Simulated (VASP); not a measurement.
**HoN under changes of volume**

One of the cells (14.726 Å³/atom); the others are scaled copies at fixed shape and fractional positions:

```xyz
2
Lattice="0.0000 2.4511 2.4511 2.4511 0.0000 2.4511 2.4511 2.4511 0.0000" Properties=species:S:1:pos:R:3 pbc="T T T"
Ho    0.0000    0.0000    0.0000
N     2.4511    2.4511    2.4511
```

- Program: VASP 6.6.1
- Functional: PBE
- Potentials or basis: VASP PAW PBE potentials, release 64 (Ho, N)
- Cutoff: 520 eV
- k mesh: 9 × 9 × 9
- Occupations: fermi-dirac, width 0.05 eV
- Spin: collinear spin, ferromagnetic start
- Starting moments: [4.0, 0.0] μB

```tsv
volume (Å³/atom)	energy over the lowest point (meV/atom)	pressure (GPa)
13.571	31.47	11.4
13.860	14.38	7.5
14.149	?	?
14.726	0.00	-1.9
15.015	5.54	-4.4
15.304	15.46	-6.7
```

Problem. What does the run at 14.149 Å³/atom give?

Solution. Energy over the lowest point 3.91 meV/atom; pressure 4.1 GPa.

Worked out: A Birch-Murnaghan fit of order 3 (a polynomial in V^(-2/3)) to the other rows has its minimum at 14.54 Å³/atom with B0 = V·E''(V) = 144 GPa and B' = 4.1. It gives 3.86 meV/atom at 14.149 Å³/atom, against the run's 3.91, and -dE/dV = 4.1 GPa, against 4.1.

Energies are extrapolated to zero smearing.

Caveats: the magnetic or orbital state may not be the lowest; without U or exact exchange the f levels are misplaced, which can close gaps and shift moments and volumes.

Timing: 6 timed runs behind this (PBE equation of state; inputs of 2 atoms) took 3 to 4.3 min of wall time each (median 3.2 min), on one MPI rank of Intel Xeon Platinum 8488C (Sapphire Rapids). Launch command: `mpirun -np 1 vasp_std > vasp.out`. The hosts were shared, so the times are rough.
